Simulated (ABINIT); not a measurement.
# LaTe (Fm-3m) in ABINIT: single point with PBEsol

Aim: the single point of LaTe with PBEsol.

All numbers are computed with ABINIT 10.8.3 (patched build); they aren't measurements. Logs are shortened: lines on timing, memory, paths and dates and some standing lists are left out, and cuts for length are marked. The log counts tension as positive stress, the text compression.

## Step 1: The structure

It takes space group Fm-3m (No. 225, cubic). The conventional cell has a = 6.436 Å, b = 6.436 Å, c = 6.436 Å, α = 90.00°, β = 90.00°, γ = 90.00°. La (site symmetry m-3m) has 6 Te at 3.22 Å as nearest neighbours. Around Te (site symmetry m-3m) lie 6 La at 3.22 Å.

## Step 2: Single point, PBEsol

run.abi

```
# Pseudopotentials
pp_dirpath "./"
pseudos "La.GGA_PBE-dft.xml, Te.GGA_PBE-dft.xml"

# Structure
acell 3*1.0
rprim
     0.0000000000     6.0811386690     6.0811386690
     6.0811386690     0.0000000000     6.0811386690
     6.0811386690     6.0811386690     0.0000000000
ntypat 2
znucl 57 52
natom 2
typat 1 2
xred
     0.0000000000     0.0000000000     0.0000000000
     0.5000000000     0.5000000000     0.5000000000

# Plane-wave basis
ecut 12.0
pawecutdg 24.0
pawxcdev 0

# k points
kptopt 1
ngkpt 5 5 5
nshiftk 1
shiftk 0.0 0.0 0.0

# Exchange and correlation
ixc -116133

# Bands and occupations
nband 21
occopt 3
tsmear 0.05 eV

# SCF cycle
nstep 100
tolvrs 1.0e-9

# Output
iomode 3
prtwf 0
prtden 0
prteig 0
prtebands 0
```

Potentials or basis: unnamed-code PAW PBE default generated set, frozen core.

Started as:

```sh
$ abinit run.abi > log 2>&1
```

run.abo:

```text
[... set-up lines left out ...]
 ETOT  1  -128.74187653263    -1.287E+02 2.445E-01 3.034E-01
 ETOT  2  -128.91793395089    -1.761E-01 1.788E-02 6.218E-02
 ETOT  3  -128.91772343162     2.105E-04 9.928E-03 7.395E-03
 ETOT  4  -128.91773760777    -1.418E-05 2.521E-03 1.236E-03
 ETOT  5  -128.91774300666    -5.399E-06 2.402E-03 7.380E-05
 ETOT  6  -128.91774380558    -7.989E-07 9.166E-04 6.073E-06
 ETOT  7  -128.91774394080    -1.352E-07 9.501E-04 3.669E-07
 ETOT  8  -128.91774395582    -1.502E-08 4.811E-04 3.119E-08
 ETOT  9  -128.91774395845    -2.630E-09 6.634E-04 6.819E-10

 At SCF step    9       nres2   =  6.82E-10 < tolvrs=  1.00E-09 =>converged.

 Cartesian components of stress tensor (hartree/bohr^3)
  sigma(1 1)=  6.45248329E-05  sigma(3 2)=  0.00000000E+00
  sigma(2 2)=  6.45248329E-05  sigma(3 1)=  0.00000000E+00
  sigma(3 3)=  6.45248329E-05  sigma(2 1)=  0.00000000E+00

--- !ResultsGS
iteration_state: {dtset: 1, }
comment   : Summary of ground state results
lattice_vectors:
- [  0.0000000,   6.0811387,   6.0811387, ]
- [  6.0811387,   0.0000000,   6.0811387, ]
- [  6.0811387,   6.0811387,   0.0000000, ]
lattice_lengths: [   8.60003,    8.60003,    8.60003, ]
lattice_angles: [ 60.000,  60.000,  60.000, ] # degrees, (23, 13, 12)
lattice_volume:   4.4976403E+02
convergence: {deltae: -2.630E-09, res2:  6.819E-10, residm:  6.634E-04, diffor: null, }
etotal    :  -1.28917744E+02
entropy   :   0.00000000E+00
fermie    :   1.60525871E-01
cartesian_stress_tensor: # hartree/bohr^3
- [  6.45248329E-05,   0.00000000E+00,   0.00000000E+00, ]
- [  0.00000000E+00,   6.45248329E-05,   0.00000000E+00, ]
- [  0.00000000E+00,   0.00000000E+00,   6.45248329E-05, ]
pressure_GPa:  -1.8984E+00
xred      :
- [  0.0000E+00,   0.0000E+00,   0.0000E+00, La]
- [  5.0000E-01,   5.0000E-01,   5.0000E-01, Te]
cartesian_forces: # hartree/bohr
- [ -0.00000000E+00,  -0.00000000E+00,  -0.00000000E+00, ]
- [ -0.00000000E+00,  -0.00000000E+00,  -0.00000000E+00, ]
force_length_stats: {min:   0.00000000E+00, max:   0.00000000E+00, mean:   0.00000000E+00, }
...

 Integrated electronic density in atomic spheres:
 ------------------------------------------------
 Atom  Sphere_radius  Integrated_density
    1        2.63806          8.20424474
    2        2.63806         14.21649209

================================================================================

 ----iterations are completed or convergence reached----

 Mean square residual over all n,k,spin=   98.356E-07; max=  66.339E-05
 reduced coordinates (array xred) for    2 atoms
       0.000000000000      0.000000000000      0.000000000000
       0.500000000000      0.500000000000      0.500000000000
 rms dE/dt=  0.0000E+00; max dE/dt=  0.0000E+00; dE/dt below (all hartree)
    1       0.000000000000      0.000000000000      0.000000000000
    2       0.000000000000      0.000000000000      0.000000000000

 cartesian coordinates (angstrom) at end:
    1      0.00000000000000     0.00000000000000     0.00000000000000
    2      3.21799999779267     3.21799999779267     3.21799999779267

 cartesian forces (hartree/bohr) at end:
    1     -0.00000000000000    -0.00000000000000    -0.00000000000000
    2     -0.00000000000000    -0.00000000000000    -0.00000000000000
 frms,max,avg= 0.0000000E+00 0.0000000E+00   0.000E+00  0.000E+00  0.000E+00 h/b

 cartesian forces (eV/Angstrom) at end:
    1     -0.00000000000000    -0.00000000000000    -0.00000000000000
    2     -0.00000000000000    -0.00000000000000    -0.00000000000000
 frms,max,avg= 0.0000000E+00 0.0000000E+00   0.000E+00  0.000E+00  0.000E+00 e/A
 length scales=  1.000000000000  1.000000000000  1.000000000000 bohr
              =  0.529177210544  0.529177210544  0.529177210544 angstroms
 Fermi (or HOMO) energy (hartree) =   0.16053   Average Vxc (hartree)=  -0.35915
 Eigenvalues (hartree) for nkpt=  10  k points:
 kpt#   1, nband= 21, wtk=  0.00800, kpt=  0.0000  0.0000  0.0000 (reduced coord)
  -1.21291   -1.21291   -1.21207   -1.21207   -1.21207   -1.06778   -0.46681   -0.46681
  -0.46681   -0.29329    0.07582    0.07582    0.07582    0.15934    0.15934    0.15934
   0.18393    0.18393    0.19887    0.21544    0.21558
      occupation numbers for kpt#   1
   2.00000    2.00000    2.00000    2.00000    2.00000    2.00000    2.00000    2.00000
   2.00000    2.00000    2.00000    2.00000    2.00000    1.31170    1.31170    1.31170
   0.00001    0.00001    0.00000    0.00000    0.00000
 prteigrs : prtvol=0 or 1, do not print more k-points.

--- !EnergyTerms
iteration_state     : {dtset: 1, }
comment             : Components of total free energy in Hartree
kinetic             :  1.37205190518039E+01
hartree             :  3.46859202395831E+01
xc                  : -9.63345330003324E+00
Ewald energy        : -8.68290912429776E+01
psp_core            :  6.98486510683937E+00
local_psp           : -6.68890224495742E+01
PAW spherical_terms : -2.09567942371707E+01
internal            : -1.28917056831529E+02
'-kT*entropy'       : -6.78076205287381E-04
total_energy        : -1.28917734907735E+02
total_energy_eV     : -3.50803027853136E+03
...

--- !EnergyTermsDC
iteration_state     : {dtset: 1, }
comment             : '"Double-counting" decomposition of free energy'
band_energy         : -1.73450804206354E+01
Ewald energy        : -8.68290912429776E+01
psp_core            :  6.98486510683937E+00
xc_dc               : -3.50561881724218E+01
PAW spherical_terms :  3.32842884695368E+00
internal            : -1.28917065882242E+02
'-kT*entropy'       : -6.78076205287381E-04
total_energy_dc     : -1.28917743958447E+02
total_energy_dc_eV  : -3.50803052481379E+03
...

--- !EnergyTermsWithPAWCore
iteration_state     : {dtset: 1, }
comment             : 'Components of total free energy, including PAW core contributions'
Total energy        : -1.46898315513291E+04
Total energy DC     : -1.46898315603798E+04
Total energy (eV)   : -3.99730680231614E+05
Total energy DC (eV): -3.99730680477896E+05
...

 Cartesian components of stress tensor (hartree/bohr^3)
  sigma(1 1)=  6.45248329E-05  sigma(3 2)=  0.00000000E+00
  sigma(2 2)=  6.45248329E-05  sigma(3 1)=  0.00000000E+00
  sigma(3 3)=  6.45248329E-05  sigma(2 1)=  0.00000000E+00

-Cartesian components of stress tensor (GPa)         [Pressure= -1.8984E+00 GPa]
- sigma(1 1)=  1.89838613E+00  sigma(3 2)=  0.00000000E+00
- sigma(2 2)=  1.89838613E+00  sigma(3 1)=  0.00000000E+00
- sigma(3 3)=  1.89838613E+00  sigma(2 1)=  0.00000000E+00

== END DATASET(S) ==============================================================
================================================================================

 -outvars: echo values of variables after computation  --------
            acell      1.0000000000E+00  1.0000000000E+00  1.0000000000E+00 Bohr
           etotal     -1.2891774396E+02
            fcart     -0.0000000000E+00 -0.0000000000E+00 -0.0000000000E+00
                      -0.0000000000E+00 -0.0000000000E+00 -0.0000000000E+00
            rprim      0.0000000000E+00  6.0811386690E+00  6.0811386690E+00
                       6.0811386690E+00  0.0000000000E+00  6.0811386690E+00
                       6.0811386690E+00  6.0811386690E+00  0.0000000000E+00
           strten      6.4524832916E-05  6.4524832916E-05  6.4524832916E-05
                       0.0000000000E+00  0.0000000000E+00  0.0000000000E+00
           xangst      0.0000000000E+00  0.0000000000E+00  0.0000000000E+00
                       3.2179999978E+00  3.2179999978E+00  3.2179999978E+00
             xred      0.0000000000E+00  0.0000000000E+00  0.0000000000E+00
                       5.0000000000E-01  5.0000000000E-01  5.0000000000E-01
 Calculation completed.
```

Run time: 49 s. Hardware: 1 thread of Arm Neoverse V1, shared host; peak memory 0.22 GiB.

What came out:

```
Free energy                                           : -3508.0305 eV
Band gap on the k mesh                                : none (metal or under the smearing width)
Valence electrons inside the program's atomic spheres : La 8.20; Te 14.22
```

Levels at points of the mesh, in eV from the Fermi level:
```tsv
k point	band 10	band 11	band 12	band 13	band 14	band 15	band 16	band 17
(0.00, 0.00, 0.00)	-12.35	-2.31	-2.31	-2.31	-0.03	-0.03	-0.03	0.64
```

Caveat: the cutoff is too short for stress, so the log's stress isn't used; the PAW data sets were made with another functional, which shifts forces and pressure a little. Spin-orbit coupling is left out, which matters for the levels of La, Te.
